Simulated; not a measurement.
SrAs2Ru2:

```
Ru Sr As
1.0
    -2.08740    2.08740    5.70048
     2.08740   -2.08740    5.70048
     2.08740    2.08740   -5.70048
Ru Sr As
2 1 2
Direct
  0.75000 0.25000 0.50000
  0.25000 0.75000 0.50000
  0.00000 0.00000 0.00000
  0.35678 0.35678 0.00000
  0.64322 0.64322 0.00000
```

The cell is a database's computed one.

```yaml
Program: an electronic-structure code
Task: relaxation of cell and atoms
Functional: PBEsol
Potentials_or_basis: built-in PAW
Cutoff: "420 eV (not typed: the program's choice for these potentials)"
k_mesh: 9 × 9 × 9
Occupations: fermi-dirac, width 0.05 eV
Spin: no spin polarisation
```

At the start: volume 19.87 Å³/atom.

Where does the relaxation end?

It ends after 6 steps and the volume is 19.05 Å³/atom (-4.2 %); space group I4/mmm (No. 139, to 0.05 Å).

Step by step:
| step | energy change (eV) | largest force (eV/Å) | volume (Å³) |
| --- | --- | --- | --- |
| 1 | 0.0000 | 0.0447 | 99.35 |
| 2 | -0.0233 | 0.1640 | 94.29 |
| 3 | -0.0352 | 0.0408 | 95.69 |
| 4 | -0.0368 | 0.0012 | 95.51 |
| 5 | -0.0372 | 0.0051 | 95.23 |
| 6 | -0.0366 | 0.0052 | 95.23 |

Final structure:
```xyz
5
Lattice="-2.0824 2.0824 5.4901 2.0824 -2.0824 5.4901 2.0824 2.0824 -5.4901" Properties=species:S:1:pos:R:3 pbc="T T T"
Ru    0.0000    2.0824    2.7450
Ru    2.0824    0.0000    2.7450
Sr    0.0000    0.0000    0.0000
As    0.0000    0.0000    3.9581
As    0.0000    0.0000    7.0220
```

Caveat: the plane-wave basis is chosen anew once the cell has moved, so the energies of steps on either side of that aren't comparable; the PAW data sets come from PBE, with cores solved anew for the run's functional, which leaves a small shift of forces and pressure.

Run time: the PBEsol cell relaxation behind this (5 atoms in its input) took 24 s of wall time on 2 threads of Intel Xeon 6975P-C (Granite Rapids), with a peak memory of 0.61 GiB. The command was `dft run input.yaml --threads 2 --pin off --max-ram 5632MiB --backend cpu --events-out ev --progress --plain --runs-dir out`. The host was shared, so the time is rough. The program was a development build.
